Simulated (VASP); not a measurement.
Crystal: ZrAsRu.

```
CELL_PARAMETERS angstrom
6.60139 0.00000 0.00000
-3.30069 5.71697 0.00000
0.00000 0.00000 3.91891
ATOMIC_POSITIONS crystal
Zr 0.41806 0.41806 0.50000
Zr 0.58194 0.00000 0.50000
Zr 0.00000 0.58194 0.50000
As 0.00000 0.00000 0.50000
As 0.66667 0.33333 0.00000
As 0.33333 0.66667 0.00000
Ru 0.00000 0.24373 0.00000
Ru 0.24373 0.00000 0.00000
Ru 0.75627 0.75627 0.00000
```

The cell comes from a database or a generator and needn't be the stable form of this composition.

| Property | Result |
| --- | --- |
| Program | VASP 6.6.1 |
| Task | relaxation of cell and atoms |
| Functional | BLYP |
| Dispersion | D3(BJ) |
| Potentials or basis | VASP PAW PBE potentials, release 64 (Zr_sv, As, Ru_pv) |
| Cutoff | 600 eV |
| k mesh | 5 × 5 × 7 |
| Occupations | fermi-dirac, width 0.1 eV |
| Spin | no spin polarisation |

At the start: pressure -2.9 GPa; volume 16.43 Å³/atom.

Question: Where does the relaxation end?

Answer: Over 9 steps the energy falls by 2.6 meV/atom and the volume is 16.19 Å³/atom (-1.5 %); space group P-62m (No. 189, to 0.05 Å).

The path:
```csv
step,energy change (eV),largest force (eV/Å),pressure (GPa),volume (Å³)
1,0.0000,0.2267,-2.86,147.90
2,0.0477,0.0393,5.89,141.72
3,-0.0216,0.1678,0.13,145.65
4,-0.0216,0.1662,0.18,145.60
5,-0.0237,0.0134,0.05,145.67
6,-0.0237,0.0138,0.06,145.67
7,-0.0237,0.0107,-0.10,145.78
8,-0.0237,0.0121,-0.04,145.74
9,-0.0237,0.0061,-0.01,145.72
```

Final structure:
```cif
data_structure
_symmetry_space_group_name_H-M 'P 1'
_symmetry_Int_Tables_number 1
_cell_length_a 6.5746
_cell_length_b 6.5746
_cell_length_c 3.8926
_cell_angle_alpha 90.000
_cell_angle_beta 90.000
_cell_angle_gamma 120.000
_cell_volume 145.72
loop_
_atom_site_label
_atom_site_type_symbol
_atom_site_fract_x
_atom_site_fract_y
_atom_site_fract_z
_atom_site_occupancy
Zr1 Zr 0.41789 0.41789 0.50000 1
Zr2 Zr 0.58211 0.00000 0.50000 1
Zr3 Zr 0.00000 0.58211 0.50000 1
As1 As 0.00000 0.00000 0.50000 1
As2 As 0.66667 0.33333 0.00000 1
As3 As 0.33333 0.66667 0.00000 1
Ru1 Ru 0.00000 0.24546 0.00000 1
Ru2 Ru 0.24546 0.00000 0.00000 1
Ru3 Ru 0.75454 0.75454 0.00000 1
```

Caveat: the PAW data sets were made with another functional, which shifts forces and pressure a little; pairwise dispersion overbinds metals, which lowers pressure and volume.

The BLYP+D3(BJ) cell relaxation behind this (9 atoms in its input) took 23 min of wall time on one MPI rank of Intel Xeon 6975P-C (Granite Rapids). Command: `mpirun -np 1 vasp_std > vasp.out`. The host was shared, so the time is rough.
